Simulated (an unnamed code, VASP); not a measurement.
## Two plane-wave programs on CoSn

File INCAR:

```
PREC     = Accurate       # precision mode
ENCUT    = 600            # plane-wave cutoff, eV
EDIFF    = 1E-6           # SCF threshold, eV
ISMEAR   = 0              # smearing method
SIGMA    = 0.1            # smearing width, eV
LREAL    = F              # projectors in reciprocal space
LASPH    = T              # aspherical terms in the spheres
NELM     = 100            # most SCF steps
ALGO     = Normal         # electronic algorithm
ISIF     = 3              # what is computed and relaxed
LWAVE    = F              # write WAVECAR
LCHARG   = F              # write CHGCAR
GGA      = PE             # functional
IVDW     = 12             # dispersion correction
IBRION   = 2              # ionic algorithm
NSW      = 100            # ionic steps
EDIFFG   = -0.002         # ionic threshold
```

Contents of KPOINTS:

```
Automatic mesh
0
Gamma
  9 9 8
```

POSCAR

```
CoSn
1.0
    5.2460399276      0.0000000000      0.0000000000
   -2.6230199638      4.5432038466      0.0000000000
    0.0000000000      0.0000000000      4.1875903000
Co Sn
3 3
Direct
    0.0000000000      0.5000000000      0.0000000000
    0.5000000000      0.5000000000      0.0000000000
    0.5000000000      0.0000000000      0.0000000000
    0.6666666700      0.3333333300      0.5000000000
    0.3333333300      0.6666666700      0.5000000000
    0.0000000000      0.0000000000      0.0000000000
```

Input for the unnamed code:

```yaml
crystal:
  lattice:
    - [5.2460399276, 0.0, 0.0]
    - [-2.6230199638, 4.5432038466, 0.0]
    - [0.0, 0.0, 4.1875903]
  atoms:
    - { symbol: Co, position: [0.0, 0.5, 0.0] }
    - { symbol: Co, position: [0.5, 0.5, 0.0] }
    - { symbol: Co, position: [0.5, 0.0, 0.0] }
    - { symbol: Sn, position: [0.66666667, 0.33333333, 0.5] }
    - { symbol: Sn, position: [0.33333333, 0.66666667, 0.5] }
    - { symbol: Sn, position: [0.0, 0.0, 0.0] }
basis:
  ecutwfc: 420
kpoints:
  mp_grid: { grid: [9, 9, 8] }
hamiltonian:
  xc: pbe
  dispersion: d3bj
scf:
  occupations: { method: gaussian, width: 0.1 }
output:
  forces: true
  stress: true
  eigenvalues: true
  write_density: true
  write_potential: true
  elf: true
  volumetric_format: npy
relax:
  adjacent_minimum: "off"
  f_tol: 0.002
  max_steps: 80
  cell: { stress_tol: 0.02 }
```

The cell is a database's computed one.

Alike in both runs: task relaxation of cell and atoms; functional PBE; dispersion D3(BJ); k mesh 9 × 9 × 8; occupations gaussian, width 0.1 eV; no spin polarisation.

```csv
,VASP,unnamed code
version,VASP 6.6.1,unnamed code
potentials or method,"VASP PAW PBE potentials, release 64 (Co, Sn_d)","scalar-relativistic, plane waves, PAW"
plane-wave cutoff (eV),600,420
valence electrons in the cell,69,93
```

|  | VASP | unnamed code | unnamed code less VASP |
| --- | --- | --- | --- |
| gap on the k mesh at the Fermi level, each at its own relaxed structure (eV) | none | none | - |
| relaxed volume (Å³/atom) | 16.59 | 16.59 | +0.009 |
| relaxed cell length with the largest relative difference (Å) | 4.184 | 4.186 | +0.0021 |

A gap of «none» marks a metal or a gap that the smearing closes. The two sets of potentials don't hold the same shells in valence.

Caveats: pairwise dispersion overbinds metals, which lowers pressure and volume. Spin polarisation is off, so any magnetic state and its effect on volume and gap are missing.

Cost of the runs:

|  | unnamed code | VASP |
| --- | --- | --- |
| wall time | 23 s | not given |
| run on | 2 threads | 1 core |
| processor | Intel Xeon 6975P-C (Granite Rapids) | AMD EPYC 9R45 (Zen 5) |
| launch command | `dft run input.yaml --threads 2 --pin off --max-ram 5120MiB --backend cpu --events-out ev --progress --plain --runs-dir out` | `mpirun -np 1 vasp_std > vasp.out` |

Each time is that of a single run on a shared host, so it is rough. The unnamed code's time covers its whole relaxation, of 4 steps. The unnamed code was a development build.
